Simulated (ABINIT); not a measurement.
Input of an ABINIT 10.8.3 (patched build) run:

The input run.abi:

```
ndtset 7
getwfk -1
scalecart1 3*0.9795861087
scalecart2 3*0.9864848297
scalecart3 3*0.9932883884
scalecart4 3*1.0000000000
scalecart5 3*1.0066227096
scalecart6 3*1.0131594038
scalecart7 3*1.0196128224

pp_dirpath "./"
pseudos "Zn.LDA_PW-JTH.xml"

acell 5.1356176097 5.1356176097 5.1356176097
rprim
    -0.5773502692     0.5773502692     0.5773502692
     0.5773502692    -0.5773502692     0.5773502692
     0.5773502692     0.5773502692    -0.5773502692
ntypat 1
znucl 30
natom 1
typat 1
xred
     0.0000000000     0.0000000000     0.0000000000

ecut 22.0
pawecutdg 44.0

kptopt 1
ngkpt 12 12 12
nshiftk 1
shiftk 0.0 0.0 0.0

ixc 7

nband 10
occopt 3
tsmear 0.00183747

nstep 100
tolvrs 1.0e-9

iomode 3
prtwf 1
prtden 0
prteig 0
prtebands 0
```

Potentials or basis: JTH PAW LDA v2.0.

Command:

```console
$ abinit run.abi > log 2>&1
```

Q: What does it give for the bulk modulus?

A: 79 GPa (rough).

Q: What does it give for the equilibrium volume?

A: 13.44 Å³/atom (rough: see the caveat).

Energy against volume, from the lowest point:
```csv
volume (Å³/atom),energy (meV/atom)
14.524,0.00
14.833,11.20
15.142,24.52
15.451,39.64
15.760,56.42
16.069,74.73
16.378,94.25
```

Caveat: pressures at fixed basis lie under the slope of the energies; the minimum lies near or beyond the end of the volumes run.

Cost: the LDA equation of state behind this took 2 min of wall time on one thread of Arm Neoverse V1. The host was shared with other jobs, which can slow a run.
